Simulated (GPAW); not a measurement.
Runs of GPAW 26.7.0 on TiSe. It takes space group P6_3/mmc (No. 194, hexagonal). Conventional cell: a = 3.559 Å, b = 3.559 Å, c = 6.220 Å, α = 90.00°, β = 90.00°, γ = 120.00°. Se (site symmetry -6m2) is surrounded by 6 Ti at 2.58 Å. Ti (site symmetry -3m) has 6 Se at 2.58 Å as nearest neighbours. 

| task | level | potentials or basis | cell | k mesh | cutoff (eV) | smearing | maxiter | optimizer | fmax | max steps | convergence | gap on the mesh (eV) | pressure (GPa) | relaxed volume (Å³/atom) |
| --- | --- | --- | --- | --- | --- | --- | --- | --- | --- | --- | --- | --- | --- | --- |
| relaxation of cell and atoms | PBEsol+D3(BJ)+ATM | PAW data sets generated in the run's folder for this functional, pw | relaxed | 6 × 6 × 3 | 600 | fermi-dirac 0.05 eV | 150 | BFGS | 0.02 eV/Å | 60 | density=1e-05 forces=0.0001 | none | 0.0 | 15.95 |
| band structure | PBEsol | PAW data sets generated in the run's folder for this functional, pw | as given | 7 × 7 × 4 | 600 | fermi-dirac 0.05 eV | 150 | - | - | - | - | - | -0.7 | - |
| band structure | LDA | the program's PAW data sets (release 1.2.1) made for this functional, pw | as given | 7 × 7 × 4 | 600 | fermi-dirac 0.05 eV | 150 | - | - | - | - | - | -4.1 | - |
| single point | PBEsol | PAW data sets generated in the run's folder for this functional, pw | as given | 9 × 9 × 5 | 600 | gaussian 0.02 eV | 150 | - | - | - | - | none | -0.7 | - |
| relaxation of cell and atoms | PBEsol | PAW data sets generated in the run's folder for this functional, pw | relaxed | 6 × 6 × 3 | 600 | fermi-dirac 0.05 eV | 150 | BFGS | 0.02 eV/Å | 60 | density=1e-05 forces=0.0001 | none | 0.1 | 16.50 |
| single point | LDA | the program's PAW data sets (release 1.2.1) made for this functional, pw | as given | 7 × 7 × 4 | 500 | fermi-dirac 0.05 eV | 120 | - | - | - | default | none | (b) | - |
| single point | PBEsol | PAW data sets generated in the run's folder for this functional, pw | as given | 9 × 9 × 5 | 600 | fermi-dirac 0.05 eV | 150 | - | - | - | - | none | (a) | - |

Alike in all rows: no spin polarisation.

**Question.** Fill in the values left out.

**Answer.** (a) -0.6; (b) -3.9.

Caveats: the real-space grid changes only in steps as the cell moves (some runs); pairwise dispersion overbinds metals, which lowers pressure and volume (some runs); the cutoff is short for stress and forces, so pressures can be off by a GPa or more (some runs).

A k mesh can miss the band edges, and the runs leave out spin-orbit coupling on Se.

A gap of «none» marks a metal or a gap under the smearing width.

Not every run made on this cell is shown here.

Time and hardware: 7 timed runs behind this (inputs of 4 atoms) took 36 s to 3.3 min of wall time each (median 2.2 min), on one thread of Arm Neoverse V1 or Arm Neoverse V2. Among them: LDA single point, 36 s; PBEsol single point (2 runs), 85 to 99 s each; PBEsol band structure, 2.2 min; LDA band structure, 2.3 min; PBEsol cell relaxation, 3.1 min. This isn't a like-for-like benchmark. The hosts were shared with other jobs, which can slow a run.
